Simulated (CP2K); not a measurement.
## HgF2 under changes of volume

One of the cells (14.169 Å³/atom); the others are scaled copies at fixed shape and fractional positions:

```
CELL_PARAMETERS angstrom
3.91737 0.00000 0.00000
1.95869 3.39254 0.00000
1.95869 1.13085 3.19852
ATOMIC_POSITIONS crystal
Hg 0.00000 0.00000 0.00000
F 0.75000 0.75000 0.75000
F 0.25000 0.25000 0.25000
```

* Program: CP2K 2026.2
* Functional: PBEsol
* Potentials or basis: POTENTIAL_UZH Hg GTH-PBE-q12, F GTH-PBE-q7; TZVP-MOLOPT-PBE-GTH basis
* Density cutoff: 10204 eV
* k mesh: 8 × 8 × 8
* Occupations: fermi-dirac, width 0.05 eV
* Spin: no spin polarisation

| volume (Å³/atom) | energy over the lowest point (meV/atom) | pressure (GPa) | gap on the mesh (eV) |
| --- | --- | --- | --- |
| 13.319 | ? | ? | ? |
| 13.603 | 14.98 | 6.7 | 0.67 |
| 13.886 | 6.38 | 4.1 | 0.67 |
| 14.169 | 1.26 | 1.8 | 0.68 |
| 14.453 | 0.00 | -0.3 | 0.68 |
| 14.736 | 2.16 | -2.1 | 0.68 |
| 15.019 | 7.34 | -3.7 | 0.69 |

What does the run at 13.319 Å³/atom give?

Energy over the lowest point 29.38 meV/atom; pressure 9.6 GPa; gap on the mesh 0.66 eV.

Worked out: A Birch-Murnaghan fit of order 3 (a polynomial in V^(-2/3)) to the other rows has its minimum at 14.42 Å³/atom with B0 = V·E''(V) = 99 GPa (rough, since the energies scatter). It gives 27.79 meV/atom at 13.319 Å³/atom, against the run's 29.38, and -dE/dV = 8.4 GPa, against 9.6. A straight line through the other rows of the gap, of slope 0.187 eV per unit of ln V (its deformation potential), extrapolates to 0.66 eV, against the run's 0.66.

Energies are extrapolated to zero smearing.

Caveats: the potentials were made for another functional, which shifts forces and pressure; spin-orbit coupling is left out, which moves the levels of the heavy elements; the basis of atomic orbitals isn't converged, which shifts pressures, moduli and gaps.

Run times: 7 timed runs behind this (PBEsol single point; inputs of 3 atoms) took 43 to 56 s of wall time each (median 47 s), on one thread of AMD EPYC 7R43 (Zen 3). Launch command: `OMP_NUM_THREADS=1 cp2k.psmp -i hgf2_eos.inp -o hgf2_eos.out`. The hosts were shared, so the times are rough.
